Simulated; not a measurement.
Computed with an electronic-structure code, DFT PBE, scalar-relativistic, plane waves, PAW.

Cutoff 420 eV; k points 9×9×9 on the computed 4-atom cell (Γ-centred); Gaussian smearing, width 0.02 eV; no spin polarisation.

```yaml
crystal:
  lattice:
    - [1.93876, 1.11934, 7.33546]
    - [-1.93876, 1.11934, 7.33546]
    - [0.00000, -2.23869, 7.33546]
  atoms:
    - { symbol: Y, position: [0.00000, 0.00000, 0.00000] }
    - { symbol: Tl, position: [0.50000, 0.50000, 0.50000] }
    - { symbol: S, position: [0.74860, 0.74860, 0.74860] }
    - { symbol: S, position: [0.25140, 0.25140, 0.25140] }
```

(1) Is this geometry at equilibrium? Which atom feels the largest force?

(2) Give all forces and the stress.

Spin–orbit coupling is left out, which can shift energies with elements as heavy as these.

Results:

(1) It isn't. Atom 4 (S) feels (0.00, 0.00, 2.50) eV/Å, 2.501 eV/Å in size, and symmetry-related atoms feel the same size.

(2)
| atom | Fx | Fy | Fz |
| --- | --- | --- | --- |
| Y1 | 0.000 | 0.000 | 0.000 |
| Tl2 | 0.000 | 0.000 | 0.000 |
| S3 | 0.000 | 0.000 | -2.501 |
| S4 | 0.000 | 0.000 | 2.501 |
Stress (GPa, compression positive):
```
 3.90  0.00  0.00
 0.00  3.90  0.00
 0.00  0.00 -0.27
```

Timing: the PBE single point behind this (4 atoms in its input) needed 16 s on one thread (processor not recorded). The command was `dft run input.yaml --threads 1 --pin off --max-ram 1331MiB --backend cpu --events-out ev --progress --plain --runs-dir out`. The program was a development build.
